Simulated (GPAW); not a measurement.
The system is TePd.

```
Te Pd
1.0
     4.15210    0.00000    0.00000
    -2.07605    3.59582    0.00000
     0.00000    0.00000    5.67190
Te Pd
2 2
Direct
  0.66667 0.33333 0.75000
  0.33333 0.66667 0.25000
  0.00000 0.00000 0.50000
  0.00000 0.00000 0.00000
```

```yaml
Program: GPAW 26.7.0
Task: relaxation of cell and atoms
Functional: PBEsol
Dispersion: D3
Potentials_or_basis: PAW data sets generated in the run's folder for this functional
Cutoff: 600 eV
Basis: pw
k_mesh: 5 × 5 × 3
Occupations: fermi-dirac, width 0.05 eV
Spin: no spin polarisation
```

At the start: pressure -4.0 GPa; volume 21.17 Å³/atom.

**Question.** How do energy, volume and symmetry change on relaxing?

**Answer.** Over 8 steps the energy falls by 10.3 meV/atom and the volume is 20.42 Å³/atom (-3.6 %); space group P6_3/mmc (No. 194, to 0.05 Å).

Step by step:
| step | energy change (eV) | largest force (eV/Å) | pressure (GPa) | volume (Å³) |
| --- | --- | --- | --- | --- |
| 1 | 0.0000 | 0.0000 | -4.03 | 84.68 |
| 2 | -0.0115 | 0.0000 | -3.45 | 84.20 |
| 3 | -0.0402 | 0.0000 | 0.25 | 81.50 |
| 4 | -0.0404 | 0.0000 | 0.01 | 81.66 |
| 5 | -0.0404 | 0.0000 | -0.04 | 81.69 |
| 6 | -0.0408 | 0.0000 | -0.19 | 81.79 |
| 7 | -0.0410 | 0.0000 | -0.15 | 81.75 |
| 8 | -0.0411 | 0.0000 | -0.04 | 81.67 |

Final structure:
```yaml
crystal:
  lattice:
    - [4.11479, 0.00000, 0.00000]
    - [-2.05739, 3.56351, 0.00000]
    - [0.00000, 0.00000, 5.56991]
  atoms:
    - { symbol: Te, position: [0.66667, 0.33333, 0.75000] }
    - { symbol: Te, position: [0.33333, 0.66667, 0.25000] }
    - { symbol: Pd, position: [0.00000, 0.00000, 0.50000] }
    - { symbol: Pd, position: [0.00000, 0.00000, 0.00000] }
```

Caveat: the k mesh is coarse (spacing up to 0.37 Å⁻¹), so the values aren't converged; the real-space grid changes only in steps as the cell moves; pairwise dispersion overbinds metals, which lowers pressure and volume.

The PBEsol+D3 cell relaxation behind this (4 atoms in its input) took 2.9 min (wall time) on one thread of Arm Neoverse V2. The host was shared, so the time is rough.
